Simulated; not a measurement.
The system is CrSiTe3.

```
Te Cr Si
1.0
     3.41526    1.97180    7.25768
    -3.41526    1.97180    7.25768
     0.00000   -3.94360    7.25768
Te Cr Si
6 2 2
Direct
  0.43975 0.07765 0.72118
  0.07765 0.72118 0.43975
  0.72118 0.43975 0.07765
  0.27882 0.56025 0.92235
  0.92235 0.27882 0.56025
  0.56025 0.92235 0.27882
  0.66619 0.66619 0.66619
  0.33381 0.33381 0.33381
  0.05220 0.05220 0.05220
  0.94780 0.94780 0.94780
```

The cell is a database's computed one.

Base run:

* Program: an electronic-structure code
* Functional: LDA
* Potentials or basis: all-electron LAPW, scalar-relativistic
* Cutoff: 228 eV (chosen from the basis error)
* Basis error allowed: 0.002 eV/atom
* k mesh: 5 × 5 × 5
* Occupations: fermi-dirac, width 0.05 eV
* Spin: collinear spin, ferromagnetic start
* Starting moments: [0.0, 0.0, 0.0, 0.0, 0.0, 0.0, 3.0, 3.0, 0.0, 0.0] μB

Its results: band gap on the k mesh 0.48 eV, indirect (least direct gap 0.74 eV); pressure -3.6 GPa; net moment 6.00 μB per cell; site moments Te -0.09; Cr +3.14; Si +0.03 μB; largest force 0.462 eV/Å.

The run is repeated on the same cell with these changes: functional from LDA to PBEsol. What comes out?

Band gap on the k mesh 0.51 eV, indirect (least direct gap 0.84 eV); pressure -2.0 GPa; net moment 6.00 μB per cell; site moments Te -0.10; Cr +3.17; Si +0.03 μB; largest force 0.336 eV/Å.

PBEsol binds less tightly than LDA, so the same cell stands under more pressure.

Caveats: spin-orbit coupling is left out, which moves the levels of the heavy elements; only a ferromagnetic start was run, and an antiferromagnetic order may lie lower in energy.

A k mesh can miss the band edges.

Wall-clock times with 10 atoms in the input: PBEsol band structure, 43 s; LDA band structure, 47 s. They ran on 8 threads of Intel Xeon 6975P-C (Granite Rapids). Launch command: `dft run input.yaml --threads 8 --pin off --max-ram 28672MiB --backend cpu --events-out ev --progress --plain --runs-dir out`. Each time covers all that its run computed. The hosts were shared, so the times are rough. The program was a development build.
